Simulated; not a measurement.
Single points with PBE, PAW, spin-restricted, at the geometries given.

Problem. Rank them by formation energy per atom at these unrelaxed geometries, against the elements' usual phases, most negative first.
A.
YTiGe (420 eV, 8×8×5 mesh on the cell that ran, as a rule the primitive one, methfessel-paxton 0.0883 eV)
```cif
data_structure
_symmetry_space_group_name_H-M 'P4/nmm:1'
_symmetry_Int_Tables_number 129
_cell_length_a 4.0695
_cell_length_b 4.0695
_cell_length_c 7.7811
_cell_angle_alpha 90.000
_cell_angle_beta 90.000
_cell_angle_gamma 90.000
_cell_volume 128.86
loop_
_atom_site_label
_atom_site_type_symbol
_atom_site_symmetry_multiplicity
_atom_site_Wyckoff_symbol
_atom_site_fract_x
_atom_site_fract_y
_atom_site_fract_z
_atom_site_occupancy
Ti1 Ti 2 a 0.00000 0.00000 0.00000 1
Y1 Y 2 c 0.50000 0.00000 0.65000 1
Ge1 Ge 2 c 0.50000 0.00000 0.22200 1
```
B.
ScCuO2 (420 eV, 9×9×3 mesh on the cell that ran, as a rule the primitive one, fermi-dirac 0.1 eV)
```
Cu Sc O
1.0
     3.22931    0.00000    0.00000
    -1.61465    2.79667    0.00000
     0.00000    0.00000   11.43779
Cu Sc O
2 2 4
Direct
  0.33330 0.66670 0.25000
  0.66660 0.33330 0.75000
  0.00000 0.00000 0.50000
  0.00000 0.00000 0.00000
  0.33330 0.66670 0.08928
  0.66660 0.33330 0.58928
  0.33330 0.66670 0.41072
  0.66670 0.33340 0.91072
```
C.
LuBRh3 (420 eV, 8×8×8 mesh on the cell that ran, as a rule the primitive one, fermi-dirac 0.1 eV)
```cif
data_structure
_symmetry_space_group_name_H-M 'Pm-3m'
_symmetry_Int_Tables_number 221
_cell_length_a 4.1302
_cell_length_b 4.1302
_cell_length_c 4.1302
_cell_angle_alpha 90.000
_cell_angle_beta 90.000
_cell_angle_gamma 90.000
_cell_volume 70.46
loop_
_atom_site_label
_atom_site_type_symbol
_atom_site_symmetry_multiplicity
_atom_site_Wyckoff_symbol
_atom_site_fract_x
_atom_site_fract_y
_atom_site_fract_z
_atom_site_occupancy
Rh1 Rh 3 c 0.00000 0.50000 0.50000 1
Lu1 Lu 1 a 0.00000 0.00000 0.00000 1
B1 B 1 b 0.50000 0.50000 0.50000 1
```

Solution. B (-2.37 eV), C (-0.79 eV), A (-0.68 eV).

Origins: ScCuO2, a database entry at a rescaled volume; YTiGe, a known structure type with other elements, at an estimated volume; LuBRh3, a database entry at a rescaled volume. Caveats for one or more cells: many states at the Fermi level without spin polarisation, so a magnetic state may lie lower.

Cost: 3 timed runs behind this (inputs of 5 to 8 atoms) took 36 to 54 s of wall time each, on one thread (processor not recorded). The program was a development build.
